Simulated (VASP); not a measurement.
# TiTe (P6_3/mmc) in VASP: settings compared, part 2 of 14

VASP 6.6.1. Earlier steps stand in the parts before.

## (7) Equation of state, PBEsol, 21.08 Å³/atom

The input, INCAR:

```
PREC = Accurate
ENCUT = 350
EDIFF = 1E-6
ISMEAR = 0
SIGMA = 0.05
LREAL = F
LASPH = T
NELM = 100
ALGO = Normal
ISIF = 2
LWAVE = F
LCHARG = F
GGA = PS
ADDGRID = F
```

The input, KPOINTS:

```
Automatic mesh
0
Gamma
  3 3 2
```

The input, POSCAR:

```
TiTe
1.0
    3.8800420780      0.0000000000      0.0000000000
   -1.9400210390      3.3602150073      0.0000000000
    0.0000000000      0.0000000000      6.4664001628
Te Ti
2 2
Direct
    0.6666666667      0.3333333333      0.7500000000
    0.3333333333      0.6666666667      0.2500000000
    0.0000000000      0.0000000000      0.5000000000
    0.0000000000      0.0000000000      0.0000000000
```

Command:

```
> cat potpaw_PBE.64/Te/POTCAR potpaw_PBE.64/Ti_sv/POTCAR > POTCAR
> mpirun -np 1 vasp_std > vasp.out
```

It took 4.7 s on 1 thread of Intel Xeon 6975P-C (Granite Rapids), shared host; peak memory 0.15 GiB.

The run converged, but some of its settings lie outside the range that counts as converged, so its numbers aren't taken as properties of the crystal.

Results:

- Free energy: -26.1552 eV
- Pressure: 0.6 GPa
- Band gap on the k mesh: none (metal or under the smearing width)

Caveat: the k mesh is coarse (spacing up to 0.62 Å⁻¹), so the values aren't converged; the PAW data sets were made with another functional, which shifts forces and pressure a little.

## (8) Equation of state, PBEsol, 19.85 Å³/atom

Edit INCAR of step 7 so:

```diff
@@ -1,3 +1,3 @@
 PREC = Accurate
-ENCUT = 350
+ENCUT = 400
 EDIFF = 1E-6
```

KPOINTS is that of step 7.

The input, POSCAR:

```
TiTe
1.0
    3.8031892657      0.0000000000      0.0000000000
   -1.9015946329      3.2936585195      0.0000000000
    0.0000000000      0.0000000000      6.3383188101
Te Ti
2 2
Direct
    0.6666666667      0.3333333333      0.7500000000
    0.3333333333      0.6666666667      0.2500000000
    0.0000000000      0.0000000000      0.5000000000
    0.0000000000      0.0000000000      0.0000000000
```

Command:

```
> cat potpaw_PBE.64/Te/POTCAR potpaw_PBE.64/Ti_sv/POTCAR > POTCAR
> mpirun -np 1 vasp_std > vasp.out
```

It took 6.1 s on 1 thread of Intel Xeon 6975P-C (Granite Rapids), shared host; peak memory 0.17 GiB.

These settings aren't checked as converged: the numbers below hold their error.

Results:

* Free energy: -26.0284 eV
* Pressure: 7.5 GPa
* Band gap on the k mesh: none (metal or under the smearing width)

Caveat: the k mesh is coarse (spacing up to 0.64 Å⁻¹), so the values aren't converged; the PAW data sets were made with another functional, which shifts forces and pressure a little.

## (9) Equation of state, PBEsol, 21.08 Å³/atom

INCAR is that of step 8.

KPOINTS is that of step 8.

The input, POSCAR:

```
TiTe
1.0
    3.8800420780      0.0000000000      0.0000000000
   -1.9400210390      3.3602150073      0.0000000000
    0.0000000000      0.0000000000      6.4664001628
Te Ti
2 2
Direct
    0.6666666667      0.3333333333      0.7500000000
    0.3333333333      0.6666666667      0.2500000000
    0.0000000000      0.0000000000      0.5000000000
    0.0000000000      0.0000000000      0.0000000000
```

Potentials or basis: VASP PAW PBE potentials, release 64 (Te, Ti_sv).

Command:

```
> cat potpaw_PBE.64/Te/POTCAR potpaw_PBE.64/Ti_sv/POTCAR > POTCAR
> mpirun -np 1 vasp_std > vasp.out
```

It took 6.3 s on 1 thread of Intel Xeon 6975P-C (Granite Rapids), shared host; peak memory 0.17 GiB.

The run converged, but some of its settings lie outside the range that counts as converged, so its numbers aren't taken as properties of the crystal.

What came out:

| Item | Value |
| --- | --- |
| Free energy | -26.1549 eV |
| Pressure | 0.6 GPa |
| Band gap on the k mesh | none (metal or under the smearing width) |

Caveat: the k mesh is coarse (spacing up to 0.62 Å⁻¹), so the values aren't converged; the PAW data sets were made with another functional, which shifts forces and pressure a little.

## (10) Equation of state, PBEsol, 19.85 Å³/atom

Edit INCAR of step 9 so:

```diff
@@ -1,3 +1,3 @@
 PREC = Accurate
-ENCUT = 400
+ENCUT = 300
 EDIFF = 1E-6
```

The input, KPOINTS:

```
Automatic mesh
0
Gamma
  4 4 2
```

The input, POSCAR:

```
TiTe
1.0
    3.8031892657      0.0000000000      0.0000000000
   -1.9015946329      3.2936585195      0.0000000000
    0.0000000000      0.0000000000      6.3383188101
Te Ti
2 2
Direct
    0.6666666667      0.3333333333      0.7500000000
    0.3333333333      0.6666666667      0.2500000000
    0.0000000000      0.0000000000      0.5000000000
    0.0000000000      0.0000000000      0.0000000000
```

Command:

```
> cat potpaw_PBE.64/Te/POTCAR potpaw_PBE.64/Ti_sv/POTCAR > POTCAR
> mpirun -np 1 vasp_std > vasp.out
```

Wall time 4.8 s (1 thread of Intel Xeon 6975P-C (Granite Rapids), shared host); peak memory 0.14 GiB.

These settings aren't checked as converged: the numbers below hold their error.

Results:

```
Free energy            : -26.1139 eV
Band gap on the k mesh : none (metal or under the smearing width)
```

Caveat: the k mesh is coarse (spacing up to 0.50 Å⁻¹), so the values aren't converged; the cutoff is under 1.25 times the usual one of these potentials, so pressure, stress and relaxed cells hold a basis-set (Pulay) error; the PAW data sets were made with another functional, which shifts forces and pressure a little.

## (11) Equation of state, PBEsol, 21.08 Å³/atom

INCAR is that of step 10.

KPOINTS is that of step 10.

The input, POSCAR:

```
TiTe
1.0
    3.8800420780      0.0000000000      0.0000000000
   -1.9400210390      3.3602150073      0.0000000000
    0.0000000000      0.0000000000      6.4664001628
Te Ti
2 2
Direct
    0.6666666667      0.3333333333      0.7500000000
    0.3333333333      0.6666666667      0.2500000000
    0.0000000000      0.0000000000      0.5000000000
    0.0000000000      0.0000000000      0.0000000000
```

Command:

```
> cat potpaw_PBE.64/Te/POTCAR potpaw_PBE.64/Ti_sv/POTCAR > POTCAR
> mpirun -np 1 vasp_std > vasp.out
```

Wall time 4.7 s (1 thread of Intel Xeon 6975P-C (Granite Rapids), shared host); peak memory 0.15 GiB.

These settings aren't checked as converged: the numbers below hold their error.

What came out:

| Item | Value |
| --- | --- |
| Free energy | -26.2352 eV |
| Band gap on the k mesh | none (metal or under the smearing width) |

Caveat: the k mesh is coarse (spacing up to 0.49 Å⁻¹), so the values aren't converged; the cutoff is under 1.25 times the usual one of these potentials, so pressure, stress and relaxed cells hold a basis-set (Pulay) error; the PAW data sets were made with another functional, which shifts forces and pressure a little.

## (12) Equation of state, PBEsol, 19.85 Å³/atom

Edit INCAR of step 11 so:

```diff
@@ -1,3 +1,3 @@
 PREC = Accurate
-ENCUT = 300
+ENCUT = 450
 EDIFF = 1E-6
```

The input, KPOINTS:

```
Automatic mesh
0
Gamma
  3 3 2
```

The input, POSCAR:

```
TiTe
1.0
    3.8031892657      0.0000000000      0.0000000000
   -1.9015946329      3.2936585195      0.0000000000
    0.0000000000      0.0000000000      6.3383188101
Te Ti
2 2
Direct
    0.6666666667      0.3333333333      0.7500000000
    0.3333333333      0.6666666667      0.2500000000
    0.0000000000      0.0000000000      0.5000000000
    0.0000000000      0.0000000000      0.0000000000
```

Potentials or basis: VASP PAW PBE potentials, release 64 (Te, Ti_sv).

Command:

```
> cat potpaw_PBE.64/Te/POTCAR potpaw_PBE.64/Ti_sv/POTCAR > POTCAR
> mpirun -np 1 vasp_std > vasp.out
```

Wall time 6.6 s (1 thread of Intel Xeon 6975P-C (Granite Rapids), shared host); peak memory 0.17 GiB.

These settings aren't checked as converged: the numbers below hold their error.

Results:

```yaml
Free_energy: -26.0296 eV
Pressure: 7.6 GPa
Band_gap_on_the_k_mesh: none (metal or under the smearing width)
```

Caveat: the k mesh is coarse (spacing up to 0.64 Å⁻¹), so the values aren't converged; the PAW data sets were made with another functional, which shifts forces and pressure a little.

## (13) Equation of state, PBEsol, 21.08 Å³/atom

INCAR is that of step 12.

KPOINTS is that of step 12.

The input, POSCAR:

```
TiTe
1.0
    3.8800420780      0.0000000000      0.0000000000
   -1.9400210390      3.3602150073      0.0000000000
    0.0000000000      0.0000000000      6.4664001628
Te Ti
2 2
Direct
    0.6666666667      0.3333333333      0.7500000000
    0.3333333333      0.6666666667      0.2500000000
    0.0000000000      0.0000000000      0.5000000000
    0.0000000000      0.0000000000      0.0000000000
```

Command:

```
> cat potpaw_PBE.64/Te/POTCAR potpaw_PBE.64/Ti_sv/POTCAR > POTCAR
> mpirun -np 1 vasp_std > vasp.out
```

Run time: 6.6 s. Hardware: 1 thread of Intel Xeon 6975P-C (Granite Rapids), shared host; peak memory 0.18 GiB.

The run converged, but some of its settings lie outside the range that counts as converged, so its numbers aren't taken as properties of the crystal.

Results:

```
Free energy            : -26.1558 eV
Pressure               : 0.7 GPa
Band gap on the k mesh : none (metal or under the smearing width)
```

Caveat: the k mesh is coarse (spacing up to 0.62 Å⁻¹), so the values aren't converged; the PAW data sets were made with another functional, which shifts forces and pressure a little.

## (14) Equation of state, PBEsol, 19.85 Å³/atom

Edit INCAR of step 13 so:

```diff
@@ -1,3 +1,3 @@
 PREC = Accurate
-ENCUT = 450
+ENCUT = 350
 EDIFF = 1E-6
```

The input, KPOINTS:

```
Automatic mesh
0
Gamma
  4 4 2
```

The input, POSCAR:

```
TiTe
1.0
    3.8031892657      0.0000000000      0.0000000000
   -1.9015946329      3.2936585195      0.0000000000
    0.0000000000      0.0000000000      6.3383188101
Te Ti
2 2
Direct
    0.6666666667      0.3333333333      0.7500000000
    0.3333333333      0.6666666667      0.2500000000
    0.0000000000      0.0000000000      0.5000000000
    0.0000000000      0.0000000000      0.0000000000
```

Command:

```
> cat potpaw_PBE.64/Te/POTCAR potpaw_PBE.64/Ti_sv/POTCAR > POTCAR
> mpirun -np 1 vasp_std > vasp.out
```

Wall time 5.2 s (1 thread of Intel Xeon 6975P-C (Granite Rapids), shared host); peak memory 0.15 GiB.

These settings aren't checked as converged: the numbers below hold their error.

What came out:

- Free energy: -26.1107 eV
- Pressure: 7.1 GPa
- Band gap on the k mesh: none (metal or under the smearing width)

Caveat: the k mesh is coarse (spacing up to 0.50 Å⁻¹), so the values aren't converged; the PAW data sets were made with another functional, which shifts forces and pressure a little.

## (15) Equation of state, PBEsol, 21.08 Å³/atom

INCAR is that of step 14.

KPOINTS is that of step 14.

The input, POSCAR:

```
TiTe
1.0
    3.8800420780      0.0000000000      0.0000000000
   -1.9400210390      3.3602150073      0.0000000000
    0.0000000000      0.0000000000      6.4664001628
Te Ti
2 2
Direct
    0.6666666667      0.3333333333      0.7500000000
    0.3333333333      0.6666666667      0.2500000000
    0.0000000000      0.0000000000      0.5000000000
    0.0000000000      0.0000000000      0.0000000000
```

Potentials or basis: VASP PAW PBE potentials, release 64 (Te, Ti_sv).

Command:

```
> cat potpaw_PBE.64/Te/POTCAR potpaw_PBE.64/Ti_sv/POTCAR > POTCAR
> mpirun -np 1 vasp_std > vasp.out
```

Wall time 5.2 s (1 thread of Intel Xeon 6975P-C (Granite Rapids), shared host); peak memory 0.15 GiB.

The run converged, but some of its settings lie outside the range that counts as converged, so its numbers aren't taken as properties of the crystal.

What came out:

```yaml
Free_energy: -26.2304 eV
Pressure: 0.3 GPa
Band_gap_on_the_k_mesh: none (metal or under the smearing width)
```

Caveat: the k mesh is coarse (spacing up to 0.49 Å⁻¹), so the values aren't converged; the PAW data sets were made with another functional, which shifts forces and pressure a little.

## (16) Equation of state, PBEsol, 19.85 Å³/atom

Edit INCAR of step 15 so:

```diff
@@ -1,3 +1,3 @@
 PREC = Accurate
-ENCUT = 350
+ENCUT = 550
 EDIFF = 1E-6
```

The input, KPOINTS:

```
Automatic mesh
0
Gamma
  3 3 2
```

The input, POSCAR:

```
TiTe
1.0
    3.8031892657      0.0000000000      0.0000000000
   -1.9015946329      3.2936585195      0.0000000000
    0.0000000000      0.0000000000      6.3383188101
Te Ti
2 2
Direct
    0.6666666667      0.3333333333      0.7500000000
    0.3333333333      0.6666666667      0.2500000000
    0.0000000000      0.0000000000      0.5000000000
    0.0000000000      0.0000000000      0.0000000000
```

Command:

```
> cat potpaw_PBE.64/Te/POTCAR potpaw_PBE.64/Ti_sv/POTCAR > POTCAR
> mpirun -np 1 vasp_std > vasp.out
```

Wall time 8.1 s (1 thread of Intel Xeon 6975P-C (Granite Rapids), shared host); peak memory 0.19 GiB.

The run converged, but some of its settings lie outside the range that counts as converged, so its numbers aren't taken as properties of the crystal.

What came out:

```
Free energy            : -26.0311 eV
Pressure               : 7.7 GPa
Band gap on the k mesh : none (metal or under the smearing width)
```

Caveat: the k mesh is coarse (spacing up to 0.64 Å⁻¹), so the values aren't converged; the PAW data sets were made with another functional, which shifts forces and pressure a little.

## (17) Equation of state, PBEsol, 21.08 Å³/atom

INCAR is that of step 16.

KPOINTS is that of step 16.

The input, POSCAR:

```
TiTe
1.0
    3.8800420780      0.0000000000      0.0000000000
   -1.9400210390      3.3602150073      0.0000000000
    0.0000000000      0.0000000000      6.4664001628
Te Ti
2 2
Direct
    0.6666666667      0.3333333333      0.7500000000
    0.3333333333      0.6666666667      0.2500000000
    0.0000000000      0.0000000000      0.5000000000
    0.0000000000      0.0000000000      0.0000000000
```

Command:

```
> cat potpaw_PBE.64/Te/POTCAR potpaw_PBE.64/Ti_sv/POTCAR > POTCAR
> mpirun -np 1 vasp_std > vasp.out
```

Run time: 8.7 s. Hardware: 1 thread of Intel Xeon 6975P-C (Granite Rapids), shared host; peak memory 0.2 GiB.

The run converged, but some of its settings lie outside the range that counts as converged, so its numbers aren't taken as properties of the crystal.

What came out:

```
Free energy            : -26.1572 eV
Pressure               : 0.8 GPa
Band gap on the k mesh : none (metal or under the smearing width)
```

Caveat: the k mesh is coarse (spacing up to 0.62 Å⁻¹), so the values aren't converged; the PAW data sets were made with another functional, which shifts forces and pressure a little.

## (18) Equation of state, PBEsol, 19.85 Å³/atom

Edit INCAR of step 17 so:

```diff
@@ -1,3 +1,3 @@
 PREC = Accurate
-ENCUT = 550
+ENCUT = 400
 EDIFF = 1E-6
```

The input, KPOINTS:

```
Automatic mesh
0
Gamma
  4 4 2
```

The input, POSCAR:

```
TiTe
1.0
    3.8031892657      0.0000000000      0.0000000000
   -1.9015946329      3.2936585195      0.0000000000
    0.0000000000      0.0000000000      6.3383188101
Te Ti
2 2
Direct
    0.6666666667      0.3333333333      0.7500000000
    0.3333333333      0.6666666667      0.2500000000
    0.0000000000      0.0000000000      0.5000000000
    0.0000000000      0.0000000000      0.0000000000
```

Potentials or basis: VASP PAW PBE potentials, release 64 (Te, Ti_sv).

Command:

```
> cat potpaw_PBE.64/Te/POTCAR potpaw_PBE.64/Ti_sv/POTCAR > POTCAR
> mpirun -np 1 vasp_std > vasp.out
```

Run time: 6.9 s. Hardware: 1 thread of Intel Xeon 6975P-C (Granite Rapids), shared host; peak memory 0.17 GiB.

The run converged, but some of its settings lie outside the range that counts as converged, so its numbers aren't taken as properties of the crystal.

Results:

| Property | Result |
| --- | --- |
| Free energy | -26.1126 eV |
| Pressure | 7.2 GPa |
| Band gap on the k mesh | none (metal or under the smearing width) |

Caveat: the k mesh is coarse (spacing up to 0.50 Å⁻¹), so the values aren't converged; the PAW data sets were made with another functional, which shifts forces and pressure a little.

## (19) Equation of state, PBEsol, 21.08 Å³/atom

INCAR is that of step 18.

KPOINTS is that of step 18.

The input, POSCAR:

```
TiTe
1.0
    3.8800420780      0.0000000000      0.0000000000
   -1.9400210390      3.3602150073      0.0000000000
    0.0000000000      0.0000000000      6.4664001628
Te Ti
2 2
Direct
    0.6666666667      0.3333333333      0.7500000000
    0.3333333333      0.6666666667      0.2500000000
    0.0000000000      0.0000000000      0.5000000000
    0.0000000000      0.0000000000      0.0000000000
```

Command:

```
> cat potpaw_PBE.64/Te/POTCAR potpaw_PBE.64/Ti_sv/POTCAR > POTCAR
> mpirun -np 1 vasp_std > vasp.out
```

Run time: 7.1 s. Hardware: 1 thread of Intel Xeon 6975P-C (Granite Rapids), shared host; peak memory 0.17 GiB.

These settings aren't checked as converged: the numbers below hold their error.

What came out:

```
Free energy            : -26.2303 eV
Pressure               : 0.4 GPa
Band gap on the k mesh : none (metal or under the smearing width)
```

Caveat: the k mesh is coarse (spacing up to 0.49 Å⁻¹), so the values aren't converged; the PAW data sets were made with another functional, which shifts forces and pressure a little.

## (20) Equation of state, PBEsol, 19.85 Å³/atom

Edit INCAR of step 19 so:

```diff
@@ -1,3 +1,3 @@
 PREC = Accurate
-ENCUT = 400
+ENCUT = 450
 EDIFF = 1E-6
```

KPOINTS is that of step 19.

The input, POSCAR:

```
TiTe
1.0
    3.8031892657      0.0000000000      0.0000000000
   -1.9015946329      3.2936585195      0.0000000000
    0.0000000000      0.0000000000      6.3383188101
Te Ti
2 2
Direct
    0.6666666667      0.3333333333      0.7500000000
    0.3333333333      0.6666666667      0.2500000000
    0.0000000000      0.0000000000      0.5000000000
    0.0000000000      0.0000000000      0.0000000000
```

Command:

```
> cat potpaw_PBE.64/Te/POTCAR potpaw_PBE.64/Ti_sv/POTCAR > POTCAR
> mpirun -np 1 vasp_std > vasp.out
```

Wall time 7.6 s (1 thread of Intel Xeon 6975P-C (Granite Rapids), shared host); peak memory 0.18 GiB.

The run converged, but some of its settings lie outside the range that counts as converged, so its numbers aren't taken as properties of the crystal.

What came out:

| Quantity | Value |
| --- | --- |
| Free energy | -26.1145 eV |
| Pressure | 7.3 GPa |
| Band gap on the k mesh | none (metal or under the smearing width) |

Caveat: the k mesh is coarse (spacing up to 0.50 Å⁻¹), so the values aren't converged; the PAW data sets were made with another functional, which shifts forces and pressure a little.

## (21) Equation of state, PBEsol, 21.08 Å³/atom

INCAR is that of step 20.

KPOINTS is that of step 20.

The input, POSCAR:

```
TiTe
1.0
    3.8800420780      0.0000000000      0.0000000000
   -1.9400210390      3.3602150073      0.0000000000
    0.0000000000      0.0000000000      6.4664001628
Te Ti
2 2
Direct
    0.6666666667      0.3333333333      0.7500000000
    0.3333333333      0.6666666667      0.2500000000
    0.0000000000      0.0000000000      0.5000000000
    0.0000000000      0.0000000000      0.0000000000
```

Potentials or basis: VASP PAW PBE potentials, release 64 (Te, Ti_sv).

Command:

```
> cat potpaw_PBE.64/Te/POTCAR potpaw_PBE.64/Ti_sv/POTCAR > POTCAR
> mpirun -np 1 vasp_std > vasp.out
```

Wall time 7.7 s (1 thread of Intel Xeon 6975P-C (Granite Rapids), shared host); peak memory 0.18 GiB.

These settings aren't checked as converged: the numbers below hold their error.

What came out:

```yaml
Free_energy: -26.2318 eV
Pressure: 0.5 GPa
Band_gap_on_the_k_mesh: none (metal or under the smearing width)
```

Caveat: the k mesh is coarse (spacing up to 0.49 Å⁻¹), so the values aren't converged; the PAW data sets were made with another functional, which shifts forces and pressure a little.

## (22) Equation of state, PBEsol, 19.85 Å³/atom

Edit INCAR of step 21 so:

```diff
@@ -1,3 +1,3 @@
 PREC = Accurate
-ENCUT = 450
+ENCUT = 700
 EDIFF = 1E-6
```

The input, KPOINTS:

```
Automatic mesh
0
Gamma
  3 3 2
```

The input, POSCAR:

```
TiTe
1.0
    3.8031892657      0.0000000000      0.0000000000
   -1.9015946329      3.2936585195      0.0000000000
    0.0000000000      0.0000000000      6.3383188101
Te Ti
2 2
Direct
    0.6666666667      0.3333333333      0.7500000000
    0.3333333333      0.6666666667      0.2500000000
    0.0000000000      0.0000000000      0.5000000000
    0.0000000000      0.0000000000      0.0000000000
```

Command:

```
> cat potpaw_PBE.64/Te/POTCAR potpaw_PBE.64/Ti_sv/POTCAR > POTCAR
> mpirun -np 1 vasp_std > vasp.out
```

It took 11 s on 1 thread of Intel Xeon 6975P-C (Granite Rapids), shared host; peak memory 0.24 GiB.

The run converged, but some of its settings lie outside the range that counts as converged, so its numbers aren't taken as properties of the crystal.

What came out:

| Property | Result |
| --- | --- |
| Free energy | -26.0323 eV |
| Pressure | 7.7 GPa |
| Band gap on the k mesh | none (metal or under the smearing width) |

Caveat: the k mesh is coarse (spacing up to 0.64 Å⁻¹), so the values aren't converged; the PAW data sets were made with another functional, which shifts forces and pressure a little.

## (23) Equation of state, PBEsol, 21.08 Å³/atom

INCAR is that of step 22.

KPOINTS is that of step 22.

The input, POSCAR:

```
TiTe
1.0
    3.8800420780      0.0000000000      0.0000000000
   -1.9400210390      3.3602150073      0.0000000000
    0.0000000000      0.0000000000      6.4664001628
Te Ti
2 2
Direct
    0.6666666667      0.3333333333      0.7500000000
    0.3333333333      0.6666666667      0.2500000000
    0.0000000000      0.0000000000      0.5000000000
    0.0000000000      0.0000000000      0.0000000000
```

Command:

```
> cat potpaw_PBE.64/Te/POTCAR potpaw_PBE.64/Ti_sv/POTCAR > POTCAR
> mpirun -np 1 vasp_std > vasp.out
```

Wall time 11 s (1 thread of Intel Xeon 6975P-C (Granite Rapids), shared host); peak memory 0.24 GiB.

These settings aren't checked as converged: the numbers below hold their error.

Results:

```
Free energy            : -26.1585 eV
Pressure               : 0.8 GPa
Band gap on the k mesh : none (metal or under the smearing width)
```

Caveat: the k mesh is coarse (spacing up to 0.62 Å⁻¹), so the values aren't converged; the PAW data sets were made with another functional, which shifts forces and pressure a little.

(Continued in part 3 of 14.)
